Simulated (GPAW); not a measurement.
Runs of GPAW 26.7.0 on CuO. Symmetry: P4/mmm, No. 123, tetragonal system. The conventional cell has a = 4.161 Å, b = 4.161 Å, c = 3.888 Å, α = 90.00°, β = 90.00°, γ = 90.00°. Cu (site symmetry mmm) has 4 O at 1.94 to 2.08 Å as nearest neighbours. Around Cu (site symmetry 4/mmm) lie 6 O at 1.94 to 2.08 Å. O (site symmetry 4/mmm) has 6 Cu at 1.94 to 2.08 Å as nearest neighbours. Around O (site symmetry mmm) lie 4 Cu at 1.94 to 2.08 Å. Measurements of this composition are mostly on another form, of space group No. 15.

```csv
task,level,potentials or basis,cell,k mesh,band path,band points,optimizer,fmax,max steps,mesh quality,gap on the mesh (eV),pressure (GPa)
band structure,PBEsol,"PAW data sets generated in the run's folder for this functional, pw",as given,4 × 4 × 5,"GXMGZRAZ,XR,MA",100,-,-,-,coarse,-,-3.3
band structure,LDA,"the program's PAW data sets (release 1.2.1) made for this functional, pw",as given,4 × 4 × 5,"GXMGZRAZ,XR,MA",100,-,-,-,coarse,-,(a)
single point,PBEsol,"PAW data sets generated in the run's folder for this functional, pw",as given,7 × 7 × 7,-,-,-,-,-,not flagged,none,-3.4
relaxation of cell and atoms,PBE+D3,"GPAW PAW data sets (gpaw-data 1.2.1), pw",relaxed to -2 GPa,4 × 4 × 4,-,-,BFGS,0.01 eV/Å,40,coarse,none,-2.1
```

Alike in all rows: no spin polarisation; cutoff (eV) 800; smearing fermi-dirac 0.05 eV.

**Question.** Estimate the missing entries.

**Answer.** (a) -10.2.

Caveats: some runs use coarse meshes; with this Cu data set, volumes or pressures lay over 1.5 % or 2 GPa off other programs in two to four cells of ten; an odd number of electrons without spin polarisation forces a metal; a magnetic or distorted state may lie lower; the run has no spin polarisation; semilocal functionals often make such compounds metallic where correlation or magnetic order opens a gap, which also shifts bond lengths; the real-space grid changes only in steps as the cell moves (some runs); pairwise dispersion overbinds metals, which lowers pressure and volume (some runs).

A gap of «none» marks a metal or a gap under the smearing width.

Wall times with 6 atoms in the input: PBEsol single point, 2.4 min; PBEsol band structure, 4.1 min; LDA band structure, 4.3 min; PBE+D3 cell relaxation, 8.6 min. They ran on one thread of Arm Neoverse V1 or Arm Neoverse V2. Each time covers all that its run computed. The hosts were shared, so the times are rough.
